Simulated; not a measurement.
**CuO under changes of volume**

One of the cells (10.729 Å³/atom); the others are scaled copies at fixed shape and fractional positions:

```
Cu O
1.0
     2.87950    0.00000    0.00000
     0.03907    2.87928    0.00000
     0.01750    0.01724    5.17634
Cu O
2 2
Direct
  0.00000 0.50000 0.00000
  0.50000 0.00000 0.50000
  0.99842 0.00167 0.74989
  0.00158 0.99833 0.25011
```

The cell comes from a database or a generator and needn't be the stable form of this composition.

- Program: an electronic-structure code
- Functional: LDA
- Potentials or basis: all-electron LAPW, scalar-relativistic
- Cutoff: 413 eV (chosen from the basis error)
- Basis error allowed: 0.002 eV/atom
- k mesh: 9 × 9 × 5
- Occupations: fermi-dirac, width 0.05 eV
- Spin: no spin polarisation

```tsv
volume (Å³/atom)	energy over the lowest point (meV/atom)	pressure (GPa)	largest force (eV/Å)
10.085	1.00	2.9	0.013
10.300	0.00	-1.3	0.013
10.515	4.29	-5.0	0.014
10.729	13.29	-8.3	0.015
10.944	?	?	?
11.158	43.34	-13.9	0.017
11.373	63.51	-16.2	0.017
```

Problem. What does the run at 10.944 Å³/atom give?

Solution. Energy over the lowest point 26.46 meV/atom; pressure -11.3 GPa; largest force 0.016 eV/Å.

Worked out: A Birch-Murnaghan fit of order 3 (a polynomial in V^(-2/3)) to the other rows has its minimum at 10.23 Å³/atom with B0 = V·E''(V) = 197 GPa and B' = 4.8 at fixed shape and positions, which overstates the stiffness. It gives 26.50 meV/atom at 10.944 Å³/atom, against the run's 26.46, and -dE/dV = -11.3 GPa, against -11.3.

Energies are extrapolated to zero smearing.

Caveats: the run has no spin polarisation.

Cost: 7 timed runs behind this (LDA single point; inputs of 4 atoms) took 58 to 76 s of wall time each (median 72 s), on 2 threads of Arm Neoverse V1. Launch command: `dft run input.yaml --threads 2 --pin off --max-ram 8192MiB --backend cpu --events-out ev --progress --plain --runs-dir out`. The hosts were shared, so the times are rough. The program was a development build.
